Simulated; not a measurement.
# BPd₂ (Pnnm): electronic heat capacity and spin susceptibility from the density of states

The calculation used DFT PBE, scalar-relativistic, plane waves, PAW.

Settings: cutoff 420 eV, Γ-centred mesh 8×8×12 on the computed 6-atom cell, Gaussian smearing of 0.10 eV; no spin polarisation.

Relaxed cell: Pnnm, a = 4.767 Å, b = 5.148 Å, c = 3.156 Å, α = 90.00°, β = 90.00°, γ = 90.00°, 6 atoms in the primitive cell. Whether it is the stable form of this composition wasn't checked.

The density of states at the Fermi level is 1.744 states/eV in the cell of 6 atoms (2 formula units; both spins, tetrahedra on a 12×12×18 mesh).

**Question.** What Sommerfeld coefficient and Pauli susceptibility does this give?

**Answer.** Per formula unit N(E_F) = 0.872 states/eV. γ = (π²/3) k_B² N(E_F) N_A = 2.357 mJ/(mol K²) per state/eV, so γ = 2.1 mJ/(mol K²), a mole of formula units. χ_P = μ_B² N(E_F) N_A = 3.23×10⁻⁵ emu/mol per state/eV gives 2.8×10⁻⁵ emu/mol. This is the bare band result: a measured γ of the same phase is as a rule larger by a factor 1 + λ from phonons and spin fluctuations, the spin part of χ is larger by the Stoner factor, and a measured χ also holds orbital and core terms. N(E_F) at one energy is sensitive to the mesh where the density of states has sharp peaks.

Cost: 1 run of about 2.4 core-minutes, on Intel Xeon Platinum 8488C (Sapphire Rapids) (shared hosts).